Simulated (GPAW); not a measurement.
Write an ASE script for GPAW 26.7.0 that does the following.

* Task: single point
* Functional: PBE
* Potentials or basis: GPAW PAW data sets (gpaw-data 1.2.1)
* Cutoff: 800 eV
* Basis: pw
* k mesh: 5 × 5 × 5
* Occupations: gaussian, width 0.02 eV
* Spin: no spin polarisation
* Maxiter: 150

The structure of NaCl7 lies in POSCAR:

```
NaCl7
1.0
    5.9449411700      0.0000000000      0.0000000000
    0.0000000000      5.9449411700      0.0000000000
    0.0000000000      0.0000000000      5.9449411700
Cl Na
7 1
Direct
    0.8289027300      0.5000000000      0.0000000000
    0.1710972700      0.5000000000      0.0000000000
    0.5000000000      0.0000000000      0.8289027300
    0.5000000000      0.0000000000      0.1710972700
    0.0000000000      0.8289027300      0.5000000000
    0.0000000000      0.1710972700      0.5000000000
    0.5000000000      0.5000000000      0.5000000000
    0.0000000000      0.0000000000      0.0000000000
```

The cell comes from a database or a generator and needn't be the stable form of this composition.

The input as run:

run.py

```python
from ase.dft.bandgap import bandgap
from ase.io import read, write
from ase.units import Bohr, GPa
from gpaw import GPAW, PW
from gpaw.elf import elf_from_dft_calculation

atoms = read('POSCAR')

calc = GPAW(mode=PW(800),
            xc='PBE',
            kpts={'size': (5, 5, 5), 'gamma': True},
            occupations={'name': 'methfessel-paxton', 'order': 0, 'width': 0.02},
            nbands=47,
            convergence={'density': 1e-05, 'energy': 1e-05},
            maxiter=150,
            txt='gpaw.txt')
atoms.calc = calc
energy = atoms.get_potential_energy()
forces = atoms.get_forces()
stress = atoms.get_stress()
calc.write('gs.gpw')
write('result.traj', atoms)
print(f'Energy: {energy:.6f} eV')
print('Forces (eV/A):')
print(forces.round(4))
print('Stress (GPa):', (stress / GPa).round(3))
print('Fermi level:', round(calc.get_fermi_level(), 4), 'eV')
print(f'Gap: {bandgap(calc)[0]:.4f} eV, direct: {bandgap(calc, direct=True)[0]:.4f} eV')

# fields on the real-space grid
write('density.cube', atoms, data=calc.get_pseudo_density() * Bohr**3)
write('potential.cube', atoms, data=calc.get_electrostatic_potential())
write('elf.cube', atoms, data=elf_from_dft_calculation(calc).data)
```

Potentials or basis: GPAW PAW data sets (gpaw-data 1.2.1), pw.

The run is started by

```console
$ OMP_NUM_THREADS=1 python run.py
```

It gave:

```json
{
 "Pressure": "1.8 GPa",
 "Largest force": "0.496 eV/Å",
 "Band gap on the k mesh": "0.51 eV, indirect (least direct gap 0.63 eV)"
}
```

Caveat: an odd mesh through Γ misses points on the zone boundary, where band edges often lie.

Wall time 2.1 min on 1 thread of Intel(R) Xeon(R) Platinum 8375C CPU @ 2.90GHz (Ice Lake), on a shared host, peak memory 0.38 GiB.
